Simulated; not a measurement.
The following input was run with an electronic-structure code.

```yaml
crystal:
  lattice:
    - [4.084203813, -0.16533732, 0.16533732]
    - [-0.16533732, 4.084203813, -0.16533732]
    - [0.16533732, -0.16533732, 4.084203813]
  atoms:
    - { symbol: Ti, position: [0.0, 0.5, 0.5] }
    - { symbol: Ti, position: [0.5, 0.0, 0.5] }
    - { symbol: Ti, position: [0.5, 0.5, 0.0] }
    - { symbol: Nb, position: [0.0, 0.0, 0.0] }
basis:
  ecutwfc: 420
kpoints:
  mp_grid: { grid: [9, 9, 9] }
hamiltonian:
  xc: pbe
scf:
  occupations: { method: gaussian, width: 0.1 }
output:
  forces: true
  stress: true
  eigenvalues: true
```

It can be run as
```bash
dft run input.yaml --threads 1 --pin off --backend cpu --events-out ev --progress --plain --runs-dir out  # memory cap (--max-ram) not shown
```

All numbers below come from an electronic-structure code, DFT PBE, scalar-relativistic, plane waves, PAW.

Abridged output (final results; tables in files aren't shown):

```
SCF 1 converged in 6 iterations: F = -12050.735079 eV  dr2 = 3.02e-8
SCF converged after 6 iterations
Free energy (F): -12050.735079 eV
Harris-Foulkes:  -12050.735079 eV  (|F-HF|=1.21e-8)
Internal energy: -12050.705942 eV  (E = F + TS)
E sigma→0 (E₀):  -12050.720510 eV
Entropy (-TS):   -0.029137 eV (-7.284 meV/atom)
Fermi energy:    15.087902 eV
--- Per-component energies (eV) ---
  E_band       = -510.365872
  E_kinetic    = 1217.820801
  E_local      = -3081.752351  (includes V_loc(G=0)·N_el)
  E_nonlocal   = 145.947307
  E_hartree    = 1205.366181
  E_xc         = -469.411860
  E_vxc        = -580.786459  (∫ρ·V_xc dr)
  E_paw        = -6217.431739  (= ΣΔE_a)
  E_vpaw       = -622.326725  (= ΣTr[D̂ρ^β])
  E_aug_tail   = 0.000386  (compensation charges beyond the density's cutoff)
  E_ewald      = -4851.244667
  E_smearing   = -0.029137  (= −TS)
--- Forces (eV/Å), atoms counted from 1 ---
  atom   1  Ti     0.00000000     0.00000000     0.00000000
  atom   2  Ti     0.00000000     0.00000000     0.00000000
  atom   3  Ti     0.00000000     0.00000000     0.00000000
  atom   4  Nb     0.00000000     0.00000000     0.00000000
--- Stress (GPa, compression-positive) ---
        4.681828       2.759111      -2.759111
        2.759111       4.681828       2.759111
       -2.759111       2.759111       4.681828
  P = ⅓ Tr σ = 4.6818 GPa (46.818 kbar)
--- Band table (eV; the first three rows and the last of 85) ---
  k-point 0: bands = ["-41.4914", "-41.3368", "-41.3368", "-39.1537", "-18.0778", "-17.9842", "-17.9842", "-17.6703", "-17.6703", "-17.5697", "-17.5404", "-17.3911", "-17.3911", "-15.2355", "-15.2104", "-15.2104", "8.9247", "11.7239", "11.7239", "12.4335", "12.7421", "12.7421", "12.8476", "14.9489", "16.1519", "16.1519", "17.8979", "17.8979", "18.3189", "18.4298"]
  k-point 1: bands = ["-41.4870", "-41.3408", "-41.3368", "-39.1542", "-18.0622", "-17.9711", "-17.9706", "-17.6720", "-17.6696", "-17.5763", "-17.5453", "-17.4094", "-17.3954", "-15.2387", "-15.2235", "-15.2145", "9.0705", "11.8109", "11.8227", "12.5072", "12.8192", "12.8243", "12.9293", "14.9787", "16.0768", "16.2227", "17.6417", "17.6785", "17.7763", "17.9226"]
  k-point 2: bands = ["-41.4746", "-41.3522", "-41.3367", "-39.1555", "-18.0217", "-17.9318", "-17.9313", "-17.6776", "-17.6687", "-17.5979", "-17.5590", "-17.4610", "-17.4047", "-15.2609", "-15.2428", "-15.2250", "9.4919", "11.9934", "12.0934", "12.7307", "13.0348", "13.0670", "13.1828", "14.9936", "15.9504", "16.4295", "16.6884", "16.7298", "17.1484", "17.4426"]
  k-point 84: bands = ["-41.4324", "-41.3625", "-41.3625", "-39.1567", "-18.1429", "-18.0180", "-18.0180", "-17.9243", "-17.5264", "-17.5264", "-17.4841", "-17.3804", "-17.3804", "-15.2348", "-15.2086", "-15.2086", "11.8233", "11.9800", "11.9800", "12.5526", "14.7453", "14.7453", "14.7846", "14.9939", "15.9471", "15.9471", "16.0302", "16.3702", "16.3702", "16.4273"]
```

Self-consistency was reached.

Run time: the PBE single point behind this (4 atoms in its input) took 10 s (wall time) on one thread (processor not recorded). The program was a development build.
